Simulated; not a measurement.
CaAlSiHO₅ — Ca-43 NMR of the central transition

Cell: a computed structure from the Materials Project (it need not be an observed phase).

```cif
data_CaAlSiHO5
_symmetry_space_group_name_H-M 'P2_12_12_1'
_symmetry_Int_Tables_number 19
_cell_length_a 5.7515
_cell_length_b 7.1200
_cell_length_c 8.6050
_cell_angle_alpha 90.000
_cell_angle_beta 90.000
_cell_angle_gamma 90.000
loop_
_atom_site_label
_atom_site_type_symbol
_atom_site_symmetry_multiplicity
_atom_site_Wyckoff_symbol
_atom_site_fract_x
_atom_site_fract_y
_atom_site_fract_z
Ca Ca 4 a 0.4697 0.6363 0.1644
Al Al 4 a 0.2428 0.2377 0.0053
Si Si 4 a 0.9876 0.3791 0.3102
H H 4 a 0.4799 0.4772 0.4931
O17 O 4 a 0.4944 0.6044 0.4358
O21 O 4 a 0.7583 0.3864 0.1929
O25 O 4 a 0.4913 0.4300 0.9288
O29 O 4 a 0.5722 0.7889 0.9329
O33 O 4 a 0.2678 0.6486 0.7107
```

One atom of each set is listed.

Computed with an electronic-structure code: DFT, PBE, plane waves and PAW, scalar-relativistic, 420 eV cutoff, Γ-centred 4×3×3 k-points, Fermi–Dirac smearing 0.02 eV.

Ca-43 has I = 7/2 and Q = -40.80 mb (Pyykkö 2018); at 14.1 T its Larmor frequency is ν₀ = 40.5 MHz. Only the quadrupole interaction is simulated: positions count from each site's isotropic chemical shift, and J coupling is left out, as are shift anisotropy and dipolar coupling, which fast spinning averages.

Simulated pattern of one Ca site (fast magic-angle spinning, Gaussian broadening 0.02 kHz):

offset (kHz), height and a bar:
```
   -1.114          0 
   -1.080          1 
   -1.046          6 ##
   -1.012          6 ##
   -0.977          6 ##
   -0.943          7 ##
   -0.909          7 ##
   -0.875          7 ##
   -0.840          7 ##
   -0.806          8 ##
   -0.772          8 ##
   -0.738          9 ###
   -0.703         36 ###########
   -0.669         59 ##################
   -0.635         88 ##########################
   -0.601         66 ####################
   -0.566         54 ################
   -0.532         50 ###############
   -0.498         47 ##############
   -0.464         46 ##############
   -0.429         46 ##############
   -0.395         47 ##############
   -0.361         48 ##############
   -0.327         51 ###############
   -0.292         55 #################
   -0.258         63 ###################
   -0.224         83 #########################
   -0.190        100 ##############################
   -0.155         71 #####################
   -0.121         47 ##############
   -0.087          2 
   -0.053          0
```

Problem. Which |C_Q| and η does the pattern imply?

Solution. The pattern spans 0.957 kHz before broadening and its centre of gravity is at -0.429 kHz, which fixes P_Q; the places of the horns and steps fix η. That gives P_Q = 2.61 MHz, |C_Q| = 2.60 MHz and η = 0.15. The sign of C_Q can't be read from the pattern.

Time and hardware: a run of the calculation behind this (36 atoms in its input) needed 1.8 min of wall time on one thread of Arm Neoverse V1. Command: `dft run input.yaml --threads 1 --pin off --max-ram 2560MiB --backend cpu --events-out ev --progress --plain --runs-dir out`. The host was shared, and the program was a development build.
